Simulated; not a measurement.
The system is As.

```
CELL_PARAMETERS angstrom
1.88080 1.08588 3.51406
-1.88080 1.08588 3.51406
0.00000 -2.17176 3.51406
ATOMIC_POSITIONS crystal
As 0.22600 0.22600 0.22600
As 0.77400 0.77400 0.77400
```

Base run:

| Property | Result |
| --- | --- |
| Program | unnamed code |
| Functional | r2SCAN |
| Potentials or basis | all-electron LAPW, scalar-relativistic |
| Cutoff | 291 eV |
| Density cutoff | 1163 eV |
| Basis error allowed | 0.001 eV/atom |
| k mesh | 9 × 9 × 9 |
| Occupations | fermi-dirac, width 0.05 eV |
| Spin | no spin polarisation |

Its results: pressure 1.9 GPa; largest force 0.150 eV/Å.

The run is repeated on the same cell with these changes: functional from r2SCAN to PBE. What comes out?

Pressure 3.7 GPa; largest force 0.426 eV/Å.

Not every run made on this cell is shown here.

Of two timed runs behind this (inputs of 2 atoms), the shorter took 24 s of wall time and the longer 47 s, on one thread of Arm Neoverse N1 or Intel Xeon Platinum 8375C (Ice Lake). The hosts were shared with other jobs. The program was a development build.
